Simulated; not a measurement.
Input, command and steps of a relaxation.

```yaml
crystal:
  lattice:
    - [1.63280581, -4.3272074012, 0.0]
    - [1.63280581, 4.3272074012, 0.0]
    - [0.0, 0.0, 3.1348022436]
  atoms:
    - { symbol: Nb, position: [0.8546515868, 0.1453484132, 0.75] }
    - { symbol: Nb, position: [0.1453484132, 0.8546515868, 0.25] }
    - { symbol: B, position: [0.5583134157, 0.4416865843, 0.75] }
    - { symbol: B, position: [0.4416865843, 0.5583134157, 0.25] }
basis:
  ecutwfc: 500
kpoints:
  mp_grid: { grid: [14, 14, 14] }
hamiltonian:
  xc: r2scan
scf:
  occupations: { method: gaussian, width: 0.1 }
output:
  forces: true
  stress: true
  eigenvalues: true
  write_density: true
  write_potential: true
  elf: true
  volumetric_format: npy
relax:
  adjacent_minimum: "off"
  f_tol: 0.01
  max_steps: 30
  cell: { stress_tol: 0.1, fix: [volume] }
```

```bash
dft run input.yaml --threads 1 --pin off --max-ram 2560MiB --backend cpu --events-out ev --progress --plain --runs-dir out
```

These are results of an electronic-structure code, DFT r2SCAN, scalar-relativistic, plane waves, PAW, not measurements.

The volume is held at 0.97 times that of the relaxed cell.

Of 5 frames 4 are shown, positions in Å and forces in eV/Å; the SCF threshold varies from step to step. Steps run on the plane waves of an earlier cell, with a Pulay correction in the pressure. The basis is chosen afresh for the last frame, the zero of the energies, and at times for earlier ones too; energy and pressure step there, also at an unchanged geometry. The mark taken_back stands on steps that the optimiser undid.

```xyz
4
Lattice="1.6328 -4.3272 0.0000 1.6328 4.3272 0.0000 0.0000 0.0000 3.1348" Properties=species:S:1:pos:R:3:forces:R:3 pbc="T T T" step=1 free_energy_over_end_meV_per_atom=0.09 pressure_GPa=8.90
Nb    1.6328   -3.0693    2.3511    0.0000    0.0961    0.0000
Nb    1.6328    3.0693    0.7837    0.0000   -0.0961    0.0000
B     1.6328   -0.5047    2.3511    0.0000   -0.0348    0.0000
B     1.6328    0.5047    0.7837    0.0000    0.0348    0.0000
4
Lattice="1.6302 -4.3298 0.0000 1.6302 4.3298 0.0000 0.0000 0.0000 3.1381" Properties=species:S:1:pos:R:3:forces:R:3 pbc="T T T" step=2 free_energy_over_end_meV_per_atom=0.25 pressure_GPa=8.72 taken_back
Nb    1.6302   -3.0629    2.3535    0.0000   -0.1584    0.0000
Nb    1.6302    3.0629    0.7845    0.0000    0.1584    0.0000
B     1.6302   -0.5047    2.3535    0.0000   -0.0189    0.0000
B     1.6302    0.5047    0.7845    0.0000    0.0189    0.0000
4
Lattice="1.6324 -4.3271 0.0000 1.6324 4.3271 0.0000 0.0000 0.0000 3.1356" Properties=species:S:1:pos:R:3:forces:R:3 pbc="T T T" step=3 free_energy_over_end_meV_per_atom=0.01 pressure_GPa=8.82
Nb    1.6324   -3.0661    2.3517    0.0000   -0.0012    0.0000
Nb    1.6324    3.0661    0.7839    0.0000    0.0012    0.0000
B     1.6324   -0.5054    2.3517    0.0000   -0.0193    0.0000
B     1.6324    0.5054    0.7839    0.0000    0.0193    0.0000
4
Lattice="1.6321 -4.3272 0.0000 1.6321 4.3272 0.0000 0.0000 0.0000 3.1361" Properties=species:S:1:pos:R:3:forces:R:3 pbc="T T T" step=5 free_energy_over_end_meV_per_atom=0.00 pressure_GPa=8.82
Nb    1.6321   -3.0664    2.3521    0.0000    0.0012    0.0000
Nb    1.6321    3.0664    0.7840    0.0000   -0.0012    0.0000
B     1.6321   -0.5063    2.3521    0.0000   -0.0066    0.0000
B     1.6321    0.5063    0.7840    0.0000    0.0066    0.0000
```

The run took 110 s on 1 thread of Intel(R) Xeon(R) 6975P-C (Granite Rapids), on a shared host, peak memory 0.88 GiB.